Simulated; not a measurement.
Input and command of a calculation (plane waves; scalar-relativistic PAW potentials unless the input names others):

```yaml
crystal:
  lattice:
    - [5.0402740939, -4.1090341038, 0.0111847828]
    - [5.0402740939, 4.1090341038, 0.0111847828]
    - [-3.4829814388, 0.0, 4.7829936299]
  atoms:
    - { symbol: Si, position: [0.9999979598, 2.0402e-06, 0.75] }
    - { symbol: Si, position: [2.0402e-06, 0.9999979598, 0.25] }
    - { symbol: Se, position: [0.6996300521, 0.9987346368, 0.3492122081] }
    - { symbol: Se, position: [0.0012653632, 0.3003699479, 0.1507877919] }
    - { symbol: Se, position: [0.3003699479, 0.0012653632, 0.6507877919] }
    - { symbol: Se, position: [0.9987346368, 0.6996300521, 0.8492122081] }
basis:
  ecutwfc: 500
kpoints:
  mp_grid: { grid: [6, 6, 6] }
hamiltonian:
  xc: r2scan
scf:
  occupations: { method: gaussian, width: 0.001 }
output:
  forces: true
  eigenvalues: true
  stress: true
```

```bash
dft run input.yaml --threads 4 --pin off --max-ram 8192MiB --backend cpu --events-out ev --progress --plain --runs-dir out
```

Abridged log:
```
Basis set: ecut = 500 eV, 5027 PW (Γ), exchange–correlation on 192×192×180 points (64 copies of the dense FFT grid, shifted against one another)
Bands: 44, of which v1, the nominal top of the filled ones, is band 36 counted from 1 (35 counted from 0)
Symmetry: 4 space group operations
k-points: 68 of 216
SCF iter   1: F=—  HF=-23193.677749 eV  |F-HF|=—  |Δ(HF+E_count)|=         —  Δρ=4.00e-3  dr2=9.02e-2  dr2_τ=3.38e-2  ethr=1.77e-3  ⟨swp⟩=7.0  Hψ=12585  notcnv=0
SCF iter   2: F=—  HF=-23193.700806 eV  |F-HF|=—  |Δ(HF+E_count)|=   2.31e-2  Δρ=1.79e-3  dr2=7.90e-3  dr2_τ=4.02e-4  ethr=1.25e-4  ⟨swp⟩=4.0  Hψ=6572  notcnv=0  defer=237
SCF iter   3: F=—  HF=-23193.700698 eV  |F-HF|=—  |Δ(HF+E_count)|=   1.09e-4  Δρ=7.83e-4  dr2=1.01e-3  dr2_τ=1.85e-5  ethr=1.10e-5  ⟨swp⟩=3.0  Hψ=4164  notcnv=0  defer=169
automatic band count: iteration 3 solves 43 bands in place of 44: the levels show a gap, and the empty bands left out lie too high to hold charge; the band table lists the bands solved (type scf.n_extra_bands for more)
SCF iter   4: F=—  HF=-23193.700911 eV  |F-HF|=—  |Δ(HF+E_count)|=   2.13e-4  Δρ=2.03e-4  dr2=7.64e-5  dr2_τ=1.21e-6  ethr=1.41e-6  ⟨swp⟩=3.0  Hψ=4454  notcnv=0  defer=169
SCF iter   5: F=—  HF=-23193.700961 eV  |F-HF|=—  |Δ(HF+E_count)|=   5.06e-5  Δρ=4.90e-5  dr2=1.04e-5  dr2_τ=4.94e-8  ethr=1.06e-7  ⟨swp⟩=4.0  Hψ=5684  notcnv=0  defer=169
SCF iter   6: F=—  HF=-23193.700979 eV  |F-HF|=—  |Δ(HF+E_count)|=   1.79e-5  Δρ=1.35e-5  dr2=1.13e-6  dr2_τ=4.35e-9  ethr=1.45e-8  ⟨swp⟩=2.1  Hψ=3887  notcnv=0  defer=169
SCF iter   7: F=-23193.700982 eV  HF=-23193.700982 eV  |F-HF|=6.28e-8  |Δ(HF+E_count)|=   2.60e-6  Δρ=2.87e-6  dr2=2.42e-8  dr2_τ=2.08e-10  ethr=1.39e-10  ⟨swp⟩=9.2  Hψ=12239  notcnv=0
SCF 1 converged in 7 iterations: F = -23193.700982 eV  dr2 = 2.42e-8
SCF converged after 7 iterations
Free energy (F): -23193.700982 eV
Harris-Foulkes:  -23193.700982 eV  (|F-HF|=6.28e-8)
Internal energy: -23193.700982 eV  (E = F + TS)
E sigma→0 (E₀):  -23193.700982 eV
Fermi energy:    3.913008 eV
--- Forces (eV/Å), atoms counted from 1 ---
  atom   1  Si     0.00000000    -0.00070755     0.00000000
  atom   2  Si     0.00000000     0.00070755     0.00000000
  atom   3  Se    -0.00107194     0.00106426    -0.00168769
  atom   4  Se     0.00107194     0.00106426     0.00168769
  atom   5  Se     0.00107194    -0.00106426     0.00168769
  atom   6  Se    -0.00107194    -0.00106426    -0.00168769
--- Stress (GPa, compression-positive) ---
        0.006146       0.000000      -0.002188
        0.000000       0.010534       0.000000
       -0.002188       0.000000       0.011988
  P = ⅓ Tr σ = 0.0096 GPa (0.096 kbar)
```

Apart from outputs, empty bands and the relaxation, which only the reference makes, the input differs from a reference run on usual settings in scf.occupations.width: 0.02 → 0.001. The reference, at the same geometry, ended its own course with pressure 0.01 GPa, largest force 0.002 eV/Å, gap on the mesh 2.24 eV. This run converged in 7 SCF iterations with an energy at zero smearing within 0.01 meV/atom of the reference's, pressure 0.01 GPa, largest force 0.002 eV/Å, gap on the mesh 2.24 eV.

The run took 12 s on 4 threads of AMD EPYC 7B13 (Zen 3) (shared host), peak memory 1.3 GiB.